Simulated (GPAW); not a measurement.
# NbCo2 (Fd-3m) in GPAW: further runs, part 2 of 2

GPAW 26.7.0. The steps go on from the part before.

### 3 Relaxation of cell and atoms, PBEsol+D3, collinear spin, ferromagnetic start

Contents of run.py:

```python
from ase import Atoms
from ase.calculators.mixing import SumCalculator
from ase.filters import FrechetCellFilter
from ase.io import write
from ase.optimize import BFGS
from dftd3.ase import DFTD3
from gpaw import GPAW, PW, setup_paths

setup_paths.insert(0, '.')

atoms = Atoms(['Nb', 'Nb', 'Co', 'Co', 'Co', 'Co'],
              cell=[[0.0, 3.387, 3.387],
                    [3.387, 0.0, 3.387],
                    [3.387, 3.387, 0.0]],
              scaled_positions=[[0.75, 0.75, 0.75],
                                [0.5, 0.5, 0.5],
                                [0.125, 0.625, 0.125],
                                [0.125, 0.125, 0.625],
                                [0.625, 0.125, 0.125],
                                [0.125, 0.125, 0.125]],
              pbc=True)
atoms.set_initial_magnetic_moments([0.0, 0.0, 2.0, 2.0, 2.0, 2.0])

calc = GPAW(mode=PW(600),
            xc='PBEsol',
            kpts={'size': (5, 5, 5), 'gamma': True},
            occupations={'name': 'fermi-dirac', 'width': 0.05},
            nbands=58,
            convergence={'density': 1e-05, 'forces': 0.0001},
            maxiter=150,
            txt='gpaw.txt')
atoms.calc = SumCalculator([calc, DFTD3(method='pbesol', damping='d3zero')])
opt = BFGS(FrechetCellFilter(atoms), trajectory='relax.traj', logfile='-')
done = opt.run(fmax=0.02, steps=60)
calc.write('gs.gpw')
write('result.traj', atoms)
print('Converged:', done)
print('Cell:', atoms.cell.cellpar().round(4))
print('Volume:', round(atoms.get_volume(), 4))
print(atoms.get_scaled_positions().round(5))
```

Potentials or basis: PAW data sets generated in the run's folder for this functional, pw.

On the command line:

```bash
$ gpaw-setup -f PBEsol Co Nb
$ OMP_NUM_THREADS=1 python run.py
```

gpaw.txt:

```text
__  _  _
 | _ |_)|_||  |
 |__||  | ||/\| - 26.7.0

Input parameters:
  mode=PW(ecut=600.0),
  convergence={'density': 1e-05, 'forces': 0.0001},
  kpts=MonkhorstPack(size=(5, 5, 5), gamma=True),
  maxiter=150,
  nbands=58,
  occupations=Occupations(name='fermi-dirac', width=0.05),
  xc=XC(name='PBEsol')

Diagonalizing LCAO Hamiltonian
Converting LCAO to pw mode

                    Nb

               Nb
        Co
           Co
            Co
       Co

Atoms  # Å, Bohr magnetons
|   | symbol |        x |        y |        z |    initial magnetic moments |
|---|--------|----------|----------|----------|-----------------------------|
| 0 |     Nb | 5.080500 | 5.080500 | 5.080500 | ( 0.0000,  0.0000,  0.0000) |
| 1 |     Nb | 3.387000 | 3.387000 | 3.387000 | ( 0.0000,  0.0000,  0.0000) |
| 2 |     Co | 2.540250 | 0.846750 | 2.540250 | ( 0.0000,  0.0000,  2.0000) |
| 3 |     Co | 2.540250 | 2.540250 | 0.846750 | ( 0.0000,  0.0000,  2.0000) |
| 4 |     Co | 0.846750 | 2.540250 | 2.540250 | ( 0.0000,  0.0000,  2.0000) |
| 5 |     Co | 0.846750 | 0.846750 | 0.846750 | ( 0.0000,  0.0000,  2.0000) |

Unit cell  # Å
| periodic |        x |        y |        z |  lengths |    angles |
|----------|----------|----------|----------|----------|-----------|
|      yes | 0.000000 | 3.387000 | 3.387000 | 4.789941 | 60.000000 |
|      yes | 3.387000 | 0.000000 | 3.387000 | 4.789941 | 60.000000 |
|      yes | 3.387000 | 3.387000 | 0.000000 | 4.789941 | 60.000000 |

[... 283 lines left out ...]
| 5 |     Co | 0.843637 | 0.843637 | 0.843637 | ( 0.0000,  0.0000,  0.4440) |

Unit cell  # Å
| periodic |        x |        y |        z |  lengths |    angles |
|----------|----------|----------|----------|----------|-----------|
|      yes | 0.000000 | 3.374547 | 3.374547 | 4.772330 | 60.000000 |
|      yes | 3.374547 | 0.000000 | 3.374547 | 4.772330 | 60.000000 |
|      yes | 3.374547 | 3.374547 | 0.000000 | 4.772330 | 60.000000 |

Number of symmetries: 24
Symmetry operations  # r_c * U_cc + t_c -> r_c
|    | kind |            matrix            |
|----|------|------------------------------|
|  0 |  E   |  1, 0, 0,  0, 1, 0,  0, 0, 1 |
|  1 |  σ   |  1, 0, 0,  0, 0, 1,  0, 1, 0 |
|  2 |  σ   |  1, 0,-1,  0, 1,-1,  0, 0,-1 |
|  3 |  C3  |  1, 0,-1,  0, 0,-1,  0, 1,-1 |
|  4 |  C3  |  1,-1, 0,  0,-1, 1,  0,-1, 0 |
|  5 |  σ   |  1,-1, 0,  0,-1, 0,  0,-1, 1 |
|  6 |  σ   |  0, 1, 0,  1, 0, 0,  0, 0, 1 |
|  7 |  C3  |  0, 1, 0,  0, 0, 1,  1, 0, 0 |
|  8 |  C2  |  0, 1,-1,  1, 0,-1,  0, 0,-1 |
[... 186 lines left out ...]
Total magnetic moment: (0.000000, 0.000000, 1.654601)

Local magnetic moments
|        x |        y |         z |
|----------|----------|-----------|
| 0.000000 | 0.000000 | -0.007122 |  # Nb   0
| 0.000000 | 0.000000 | -0.007122 |  # Nb   1
| 0.000000 | 0.000000 |  0.419431 |  # Co   2
| 0.000000 | 0.000000 |  0.419431 |  # Co   3
| 0.000000 | 0.000000 |  0.419431 |  # Co   4
| 0.000000 | 0.000000 |  0.419431 |  # Co   5
[... 26 lines left out ...]
No gap
No difference between direct/indirect transitions

Stress tensor  # eV/Ang^3
|        x |         y |         z |
|----------|-----------|-----------|
| 0.065253 |  0.000000 |  0.000000 |
| 0.000000 |  0.065253 | -0.000000 |
| 0.000000 | -0.000000 |  0.065253 |

Forces  # eV/Ang
|        x |        y |        z |
|----------|----------|----------|
|  0.00000 | -0.00000 | -0.00000 |  # Nb   0
| -0.00000 |  0.00000 | -0.00000 |  # Nb   1
| -0.00001 |  0.00001 | -0.00001 |  # Co   2
| -0.00001 | -0.00001 |  0.00001 |  # Co   3
|  0.00001 | -0.00001 | -0.00001 |  # Co   4
|  0.00001 |  0.00001 |  0.00001 |  # Co   5
[... 837 lines left out ...]
Forces  # eV/Ang
|        x |        y |        z |
|----------|----------|----------|
|  0.00000 |  0.00000 |  0.00000 |  # Nb   0
| -0.00000 |  0.00000 |  0.00000 |  # Nb   1
|  0.00001 | -0.00001 |  0.00001 |  # Co   2
|  0.00001 |  0.00001 | -0.00001 |  # Co   3
| -0.00001 |  0.00001 |  0.00001 |  # Co   4
| -0.00001 | -0.00001 | -0.00001 |  # Co   5

# Writing to gs.gpw (mode='')
```

stdout:

```text
Step          Energy          fmax
BFGS:    0      -61.659864        1.547111
BFGS:    1      -61.752108        1.371534
BFGS:    2      -62.033987        0.206286
BFGS:    3      -62.044857        0.022430
BFGS:    4      -62.044676        0.000035
Converged: True
Cell: [ 4.6527  4.6527  4.6527 60.     60.     60.    ]
Volume: 71.2208
[[0.75  0.75  0.75 ]
 [0.5   0.5   0.5  ]
 [0.125 0.625 0.125]
 [0.125 0.125 0.625]
 [0.625 0.125 0.125]
 [0.125 0.125 0.125]]
```

Wall time 11 min (1 thread of Arm Neoverse V1, shared host); peak memory 0.36 GiB.

What came out:

```yaml
Free_energy: -62.0831 eV
Relaxed_volume: 11.87 Å³/atom
Relaxed_cell: a = 4.653 Å, b = 4.653 Å, c = 4.653 Å, α = 60.00°, β = 60.00°, γ = 60.00°
Space_group_after_relaxing_to_0.05_Å: Fd-3m (No. 227)
Energy_gained_by_relaxing: 64.1 meV/atom
Ionic_steps: 5
Pressure_after_relaxing: 0.0 GPa
Band_gap_on_the_k_mesh: none (metal or under the smearing width)
Net_moment: 1.02 μB per cell
Site_moments: Nb +0.00; Co +0.25 μB
Dispersion_energy_per_atom: -0.479 eV
```

Step by step:
```tsv
step	energy change (eV)	largest force (eV/Å)	pressure (GPa)	volume (Å³)
1	0.0000	0.0000	-19.14	77.71
2	-0.0922	0.0000	-17.16	76.86
3	-0.3741	0.0000	2.81	70.50
4	-0.3850	0.0001	-0.30	71.30
5	-0.3848	0.0000	0.00	71.22
```

Final structure:
```
Nb Co
1.0
     0.00000    3.28997    3.28997
     3.28997    0.00000    3.28997
     3.28997    3.28997    0.00000
Nb Co
2 4
Direct
  0.75000 0.75000 0.75000
  0.50000 0.50000 0.50000
  0.12500 0.62500 0.12500
  0.12500 0.12500 0.62500
  0.62500 0.12500 0.12500
  0.12500 0.12500 0.12500
```

Caveat: each step starts from the last one's moments, so a moment once lost doesn't come back; the real-space grid changes only in steps as the cell moves; pairwise dispersion overbinds metals, which lowers pressure and volume.

### 4 Relaxation of cell and atoms, PBEsol+D3(BJ), collinear spin, ferromagnetic start

Changes to run.py since step 3:

```diff
@@ -31,3 +31,3 @@
             txt='gpaw.txt')
-atoms.calc = SumCalculator([calc, DFTD3(method='pbesol', damping='d3zero')])
+atoms.calc = SumCalculator([calc, DFTD3(method='pbesol', damping='d3bj')])
 opt = BFGS(FrechetCellFilter(atoms), trajectory='relax.traj', logfile='-')
```

On the command line:

```bash
$ gpaw-setup -f PBEsol Co Nb
$ OMP_NUM_THREADS=1 python run.py
```

It took 9.3 min on 1 thread of Arm Neoverse V1, shared host; peak memory 0.36 GiB.

The run converged. Its results:

```yaml
Free_energy: -62.5733 eV
Relaxed_volume: 11.92 Å³/atom
Relaxed_cell: a = 4.659 Å, b = 4.659 Å, c = 4.659 Å, α = 60.00°, β = 60.00°, γ = 60.00°
Space_group_after_relaxing_to_0.05_Å: Fd-3m (No. 227)
Energy_gained_by_relaxing: 61.1 meV/atom
Ionic_steps: 4
Pressure_after_relaxing: -0.2 GPa
Band_gap_on_the_k_mesh: none (metal or under the smearing width)
Net_moment: 1.06 μB per cell
Site_moments: Nb +0.00; Co +0.26 μB
Dispersion_energy_per_atom: -0.558 eV
```

Step by step:
```
step  energy change (eV)  largest force (eV/Å)  pressure (GPa)  volume (Å³)
   1              0.0000                0.0000          -19.09        77.71
   2             -0.0914                0.0000          -16.99        76.86
   3             -0.3586                0.0001            2.39        70.86
   4             -0.3664                0.0001           -0.24        71.52
```

Final structure:
```yaml
crystal:
  lattice:
    - [0.00000, 3.29464, 3.29464]
    - [3.29464, 0.00000, 3.29464]
    - [3.29464, 3.29464, 0.00000]
  atoms:
    - { symbol: Nb, position: [0.75000, 0.75000, 0.75000] }
    - { symbol: Nb, position: [0.50000, 0.50000, 0.50000] }
    - { symbol: Co, position: [0.12500, 0.62500, 0.12500] }
    - { symbol: Co, position: [0.12500, 0.12500, 0.62500] }
    - { symbol: Co, position: [0.62500, 0.12500, 0.12500] }
    - { symbol: Co, position: [0.12500, 0.12500, 0.12500] }
```

Levels at points of the mesh, in eV from the Fermi level:
Spin up:
```csv
k point,band 28,band 29,band 30,band 31,band 32,band 33,band 34,band 35,band 36,band 37
"(0.00, 0.00, 0.00)",-0.95,-0.84,-0.84,-0.84,0.64,0.64,0.64,0.78,0.78,0.78
```
Spin down:
```
           k point  band 29  band 30  band 31  band 32  band 33  band 34
(0.00, 0.00, 0.00)    -0.56    -0.56    -0.56     0.90     0.90     0.90
```

Caveat: each step starts from the last one's moments, so a moment once lost doesn't come back; the real-space grid changes only in steps as the cell moves; pairwise dispersion overbinds metals, which lowers pressure and volume.

### 5 Relaxation of cell and atoms, PBEsol+D3(BJ)+ATM, collinear spin, ferromagnetic start

Changes to run.py since step 4:

```diff
@@ -31,3 +31,3 @@
             txt='gpaw.txt')
-atoms.calc = SumCalculator([calc, DFTD3(method='pbesol', damping='d3bj')])
+atoms.calc = SumCalculator([calc, DFTD3(damping='d3bj', params_tweaks=dict(method='pbesol', atm=True))])
 opt = BFGS(FrechetCellFilter(atoms), trajectory='relax.traj', logfile='-')
```

On the command line:

```bash
$ gpaw-setup -f PBEsol Co Nb
$ OMP_NUM_THREADS=1 python run.py
```

Run time: 9.2 min. Hardware: 1 thread of Arm Neoverse V1, shared host; peak memory 0.36 GiB.

The run converged. Its results:

- Free energy: -62.1171 eV
- Relaxed volume: 12.01 Å³/atom
- Relaxed cell: a = 4.671 Å, b = 4.671 Å, c = 4.671 Å, α = 60.00°, β = 60.00°, γ = 60.00°
- Space group after relaxing (to 0.05 Å): Fd-3m (No. 227)
- Energy gained by relaxing: 50.3 meV/atom
- Ionic steps: 4
- Pressure after relaxing: -0.2 GPa
- Band gap on the k mesh: none (metal or under the smearing width)
- Net moment: 1.11 μB per cell
- Site moments: Nb -0.00; Co +0.28 μB
- Dispersion energy per atom: -0.478 eV

The path:
| step | energy change (eV) | largest force (eV/Å) | pressure (GPa) | volume (Å³) |
| --- | --- | --- | --- | --- |
| 1 | 0.0000 | 0.0000 | -17.47 | 77.71 |
| 2 | -0.0758 | 0.0000 | -15.52 | 76.93 |
| 3 | -0.2951 | 0.0001 | 2.00 | 71.48 |
| 4 | -0.3016 | 0.0001 | -0.17 | 72.04 |

Final structure:
```xyz
6
Lattice="0.0000 3.3026 3.3026 3.3026 0.0000 3.3026 3.3026 3.3026 0.0000" Properties=species:S:1:pos:R:3 pbc="T T T"
Nb    4.9539    4.9539    4.9539
Nb    3.3026    3.3026    3.3026
Co    2.4770    0.8257    2.4770
Co    2.4770    2.4770    0.8257
Co    0.8257    2.4770    2.4770
Co    0.8257    0.8257    0.8257
```

Levels at points of the mesh, in eV from the Fermi level:
Spin up:
| k point | band 29 | band 30 | band 31 | band 32 | band 33 | band 34 | band 35 | band 36 |
| --- | --- | --- | --- | --- | --- | --- | --- | --- |
| (0.00, 0.00, 0.00) | -0.84 | -0.84 | -0.84 | 0.62 | 0.62 | 0.62 | 0.77 | 0.77 |
Spin down:
| k point | band 28 | band 29 | band 30 | band 31 | band 32 | band 33 | band 34 | band 35 |
| --- | --- | --- | --- | --- | --- | --- | --- | --- |
| (0.00, 0.00, 0.00) | -0.69 | -0.55 | -0.55 | -0.55 | 0.90 | 0.90 | 0.90 | 0.95 |

Caveat: each step starts from the last one's moments, so a moment once lost doesn't come back; the real-space grid changes only in steps as the cell moves; pairwise dispersion overbinds metals, which lowers pressure and volume.

### 6 Overview

| level | gap on the mesh (eV) | pressure (GPa) | moment (μB) | relaxed volume (Å³/atom) |
| --- | --- | --- | --- | --- |
| PBEsol | none | -0.1 | 1.27 | 12.25 |
| PBEsol+D3 | none | 0.0 | 1.02 | 11.87 |
| PBEsol+D3(BJ) | none | -0.2 | 1.06 | 11.92 |
| PBEsol+D3(BJ)+ATM | none | -0.2 | 1.11 | 12.01 |

Alike in all rows: task relaxation of cell and atoms; potentials or basis PAW data sets generated in the run's folder for this functional, pw; spin collinear, ferromagnetic start; cell relaxed; k mesh 5 × 5 × 5; cutoff (eV) 600; smearing fermi-dirac 0.05 eV.

Caveats: each step starts from the last one's moments, so a moment once lost doesn't come back; the real-space grid changes only in steps as the cell moves; pairwise dispersion overbinds metals, which lowers pressure and volume (some runs).

Absolute energies hang on the potentials; compare differences alone.
